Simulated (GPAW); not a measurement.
Crystal: CoPd3.

```
Pd Co
1.0
     3.85037    0.00000    0.00000
     0.00000    3.85037    0.00000
     0.00000    0.00000    3.85037
Pd Co
3 1
Direct
  0.50000 0.50000 0.00000
  0.50000 0.00000 0.50000
  0.00000 0.50000 0.50000
  0.00000 0.00000 0.00000
```

The cell comes from a database or a generator and needn't be the stable form of this composition.

Base run:

- Program: GPAW 26.7.0
- Functional: PBEsol
- Potentials or basis: PAW data sets generated in the run's folder for this functional
- Cutoff: 600 eV
- Basis: pw
- k mesh: 6 × 6 × 6
- Occupations: fermi-dirac, width 0.05 eV
- Spin: collinear spin, ferromagnetic start
- Starting moments: [0.0, 0.0, 0.0, 2.0] μB
- Hubbard terms: Co d U = 3 eV

Its results: pressure -2.0 GPa; net moment 2.86 μB per cell; site moments Pd +0.17; Co +2.36 μB.

Question: The run is repeated on the same cell with these changes: hubbard terms from Co d U = 3 eV to Co d U = 2 eV. What comes out?

Answer: Pressure -3.6 GPa; net moment 2.74 μB per cell; site moments Pd +0.18; Co +2.23 μB.

Caveats: the U is typed as a test and isn't derived for this compound.

Not every run made on this cell is shown here.

Timing: of two timed runs behind this (PBEsol+U band structure; inputs of 4 atoms), the shorter needed 6.8 min of wall time and the longer 7.1 min, on one thread of Arm Neoverse V2. The hosts were shared, so the times are rough.
